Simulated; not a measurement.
Crystal: SrFe2As2.

```
CELL_PARAMETERS angstrom
-1.96215 1.96215 6.18220
1.96215 -1.96215 6.18220
1.96215 1.96215 -6.18220
ATOMIC_POSITIONS crystal
Sr 0.00000 0.00000 0.00000
As 0.64000 0.64000 0.00000
As 0.36000 0.36000 0.00000
Fe 0.75000 0.25000 0.50000
Fe 0.25000 0.75000 0.50000
```

Base run:

| Item | Value |
| --- | --- |
| Program | unnamed code |
| Functional | PBEsol |
| Potentials or basis | JTH PAW |
| Cutoff | 1350 eV |
| Density cutoff | 5400 eV |
| k mesh | 10 × 10 × 10 |
| Occupations | fermi-dirac, width 0.05 eV |
| Spin | collinear spin, ferromagnetic start |
| Starting moments | [0.0, 0.0, 0.0, 3.0, 3.0] μB |

Its results: band gap on the k mesh none (metal or under the smearing width); pressure -9.3 GPa; net moment 1.23 μB per cell; site moments Sr +0.00; As -0.03; Fe +0.64 μB; largest force 1.292 eV/Å.

Question: The run is repeated on the same cell with these changes: potentials or basis from JTH PAW to built-in PAW earlier set; cutoff from 1350 eV to 844 eV; density cutoff from 5400 eV to 3376 eV. What comes out?

Answer: Band gap on the k mesh none (metal or under the smearing width); pressure -5.8 GPa; net moment 0.00 μB per cell; site moments Sr +0.00; As -0.00; Fe -1.68, +1.68 μB; largest force 0.927 eV/Å.

Caveats: only a ferromagnetic start was run, and an antiferromagnetic order may lie lower in energy (some runs); forces of over 1 eV/Å show positions far from the minimum, so gaps and moduli don't describe the material at rest (some runs); the PAW data sets come from PBE, with cores solved anew for the run's functional, which leaves a small shift of forces and pressure (some runs).

Not every run made on this cell is shown here.

Of two timed runs behind this (PBEsol single point; inputs of 5 atoms), the shorter took 5.1 min of wall time and the longer 9.7 min, on 2 threads of Intel Xeon Platinum 8488C (Sapphire Rapids). Launch command: `dft run input.yaml --threads 2 --pin off --max-ram 5632MiB --backend cpu --events-out ev --progress --plain --runs-dir out`. The hosts were shared with other jobs. The program was a development build.
